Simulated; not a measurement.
## SrLaCoO4 with scf.initial_density.chi_scale, scf.mixing.algorithm, scf.mixing.beta, scf.mixing.ndim changed

Level of theory: PBEsol+U (Co 3.32 eV), collinear spin, scalar-relativistic; plane waves to 420 eV (PAW set soft_2), k-mesh 5×5×5. These are the settings of the reference run.

Cell:

```
cell
1.0
    -3.7971    3.7971    0.0000
    -1.8985    1.8985   -6.2186
    -7.5941   -3.7971    0.0000
Co La O Sr
3 3 12 3
Direct
  0.3368 0.9930 0.3333
  0.0035 0.9930 0.0000
  0.6702 0.9930 0.6667
  0.0250 0.2833 0.6667
  0.6917 0.2833 0.3333
  0.3584 0.2833 0.0000
  0.4947 0.0105 0.5000
  0.1614 0.0105 0.1667
  0.8281 0.0105 0.8333
  0.9947 0.0105 0.5000
  0.6614 0.0105 0.1667
  0.3281 0.0105 0.8333
  0.5030 0.3274 0.6667
  0.1696 0.3274 0.3333
  0.8363 0.3274 0.0000
  0.5046 0.6574 0.3333
  0.1713 0.6574 0.0000
  0.8380 0.6574 0.6667
  0.3077 0.7179 0.6667
  0.9744 0.7179 0.3333
  0.6411 0.7179 0.0000
```

The reference run of this cell is solved again as a single point with these keys changed:

| key | reference run | changed run |
| --- | --- | --- |
| scf.initial_density.chi_scale | not typed | 0.1 |
| scf.mixing.algorithm | not typed | broyden |
| scf.mixing.beta | not typed | 0.1 |
| scf.mixing.ndim | not typed | 16 |

Question: How far do the results move?

Answer: 

```
                                    quantity  reference run  changed run
energy, changed less reference (meV an atom)              0          0.0
                              pressure (GPa)            0.0          0.0
                        largest force (eV/Å)           0.02         0.02
                        gap on the mesh (eV)           0.00         0.00
                     moment of the cell (μB)           6.00         6.00
```

The results hardly move, so these settings together matter little here, or the typed value is the one that the program takes anyway. It took 44 iterations.

Caveats: the reference run: bands were filled unevenly over the k points at some point of the run; the reference run: open f or d shells may hold a state above the lowest; a single point, atoms not relaxed again.

Timing: 3 timed runs behind this (inputs of 7 to 21 atoms) needed 24 to 77 s of wall time each, on 8 threads of AMD EPYC 9R45 (Zen 5). Among them: PBEsol+U single point (21 atoms), 24 s; PBEsol+U cell relaxation (7 atoms), 77 s. Launch command: `dft run input.yaml --threads 8 --pin off --max-ram 14336MiB --backend cpu --events-out ev --progress --plain --runs-dir out`. This isn't a like-for-like benchmark. The hosts were shared, so the times are rough. The program was a development build.
